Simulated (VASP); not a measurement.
Wanted: the native input for a VASP 6.6.1 run.

| Property | Result |
| --- | --- |
| Task | relaxation of cell and atoms |
| Functional | PBEsol |
| Potentials or basis | VASP PAW PBE potentials, release 64 (Fe) |
| Cutoff | 600 eV |
| k mesh | 12 × 12 × 7 |
| Occupations | gaussian, width 0.03 eV |
| Spin | no spin polarisation |
| Further INCAR settings | ALGO = Normal; EDIFF = 1e-06; IBRION = 2; EDIFFG = -0.01; NSW = 90; ISIF = 3 |

The structure of Fe lies in POSCAR:

```
Fe
1.0
    2.4341575900      0.0000000000      0.0000000000
   -1.2170787900      2.1080423100      0.0000000000
    0.0000000000      0.0000000000      3.8419344700
Fe
2
Direct
    0.3333333300      0.6666666700      0.2500000000
    0.6666666700      0.3333333300      0.7500000000
```

This isn't the form of Fe at room conditions, which is bcc.

The input as run:

INCAR

```
SYSTEM = Fe
PREC = Accurate
ENCUT = 600
EDIFF = 1E-6
ISMEAR = 0
SIGMA = 0.03
LREAL = .False.
LASPH = .True.
NELM = 80
ALGO = Normal
ISIF = 3
LWAVE = .False.
LCHARG = .False.
GGA = PS
IBRION = 2
NSW = 90
EDIFFG = -0.01
```

KPOINTS

```
regular mesh
0
Gamma
  12 12 7
  0 0 0
```

Potentials or basis: VASP PAW PBE potentials, release 64 (Fe).

Run with:

```console
$ cat potpaw_PBE.64/Fe/POTCAR > POTCAR
$ mpirun -np 1 vasp_std > vasp.out
```

Results of the run:

The relaxed volume is 9.79 Å³/atom. The relaxed cell is a = 2.425 Å, b = 2.425 Å, c = 3.844 Å, α = 90.00°, β = 90.00°, γ = 120.00°. The space group after relaxing (to 0.05 Å) is P6_3/mmc (No. 194), the energy gained by relaxing is 0.6 meV/atom and the ionic steps are 5. The pressure after relaxing is 0.0 GPa and the band gap on the k mesh is none (metal or under the smearing width).

Caveat: the PAW data sets were made with another functional, which shifts forces and pressure a little; the run has no spin polarisation.

Run time: 47 s on 1 thread of Intel(R) Xeon(R) Platinum 8259CL CPU @ 2.50GHz (Skylake/Cascade Lake), with other jobs on the host, peak memory 0.15 GiB.
